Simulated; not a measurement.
Crystal: TiAs.

```
As Ti
1.0
     3.68019    0.00000    0.00000
    -1.84009    3.18714    0.00000
     0.00000    0.00000    6.02367
As Ti
2 2
Cartesian
  0.0000 2.1248 1.5059
  1.8401 1.0624 4.5178
  0.0000 0.0000 0.0000
  0.0000 0.0000 3.0118
```

The cell is a database's computed one.

```yaml
Program: an electronic-structure code
Task: relaxation of cell and atoms
Functional: BLYP
Dispersion: D3(BJ)
Potentials_or_basis: built-in PAW
Cutoff: "420 eV (not typed: the program's choice for these potentials)"
k_mesh: 8 × 8 × 5
Occupations: fermi-dirac, width 0.05 eV
Spin: no spin polarisation
```

At the start: volume 17.66 Å³/atom.

Q: Where does the relaxation end?

A: It ends after 5 steps and the volume is 16.85 Å³/atom (-4.6 %); space group P6_3/mmc (No. 194, to 0.05 Å).

The path:
```
step  energy change (eV)  largest force (eV/Å)  volume (Å³)
   1              0.0000                0.0000        70.65
   2             -0.0502                0.0000        66.44
   3             -0.0581                0.0000        67.48
   4             -0.0582                0.0000        67.40
   5             -0.0575                0.0000        67.40
```

Final structure:
```
As Ti
1.0
     3.59781    0.00000    0.00000
    -1.79890    3.11579    0.00000
     0.00000    0.00000    6.01266
As Ti
2 2
Direct
  0.33333 0.66667 0.25000
  0.66667 0.33333 0.75000
  0.00000 0.00000 0.00000
  0.00000 0.00000 0.50000
```

Caveat: the plane-wave basis is chosen anew once the cell has moved, so the energies of steps on either side of that aren't comparable; pairwise dispersion overbinds metals, which lowers pressure and volume; the PAW data sets come from PBE, with cores solved anew for the run's functional, which leaves a small shift of forces and pressure.

A run of the BLYP+D3(BJ) cell relaxation behind this (4 atoms in its input) took 13 s (wall time) on one thread of Intel Xeon at 2.3 GHz, with a peak memory of 0.41 GiB. The command was `dft run input.yaml --threads 1 --pin off --max-ram 3584MiB --backend cpu --events-out ev --progress --plain --runs-dir out`. The host was shared, and the program was a development build.
